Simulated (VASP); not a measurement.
LaRh3C:

```xyz
5
Lattice="4.2669 0.0000 0.0000 0.0000 4.2669 0.0000 0.0000 0.0000 4.2669" Properties=species:S:1:pos:R:3 pbc="T T T"
La    2.1335    2.1335    2.1335
Rh    2.1335    0.0000    0.0000
Rh    0.0000    2.1335    0.0000
Rh    0.0000    0.0000    2.1335
C     0.0000    0.0000    0.0000
```

The cell is a database's computed one.

* Program: VASP 6.6.1
* Task: relaxation of cell and atoms
* Functional: AM05
* Potentials or basis: VASP PAW PBE potentials, release 64 (La, Rh_pv, C)
* Cutoff: 600 eV
* k mesh: 6 × 6 × 6
* Occupations: gaussian, width 0.03 eV
* Spin: no spin polarisation

At the start: pressure -10.0 GPa; volume 15.54 Å³/atom.

Q: Where does the relaxation end?

A: Over 4 steps the energy falls by 27.6 meV/atom and the volume is 14.69 Å³/atom (-5.4 %); space group Pm-3m (No. 221, to 0.05 Å).

The path:
```
step  energy change (eV)  largest force (eV/Å)  pressure (GPa)  volume (Å³)
   1              0.0000                0.0000           -9.97        77.69
   2              0.2465                0.0000           21.87        67.32
   3             -0.1380                0.0000           -0.28        73.56
   4             -0.1381                0.0000           -0.02        73.47
```

Final structure:
```cif
data_structure
_symmetry_space_group_name_H-M 'P 1'
_symmetry_Int_Tables_number 1
_cell_length_a 4.1883
_cell_length_b 4.1883
_cell_length_c 4.1883
_cell_angle_alpha 90.000
_cell_angle_beta 90.000
_cell_angle_gamma 90.000
_cell_volume 73.47
loop_
_atom_site_label
_atom_site_type_symbol
_atom_site_fract_x
_atom_site_fract_y
_atom_site_fract_z
_atom_site_occupancy
La1 La 0.50000 0.50000 0.50000 1
Rh1 Rh 0.50000 0.00000 0.00000 1
Rh2 Rh 0.00000 0.50000 0.00000 1
Rh3 Rh 0.00000 0.00000 0.50000 1
C1 C 0.00000 0.00000 0.00000 1
```

Caveat: the PAW data sets were made with another functional, which shifts forces and pressure a little.

Timing: the AM05 cell relaxation behind this (5 atoms in its input) took 3 min on one MPI rank of Intel Xeon Platinum 8488C (Sapphire Rapids). Launch command: `mpirun -np 1 vasp_std > vasp.out`. The host was shared with other jobs.
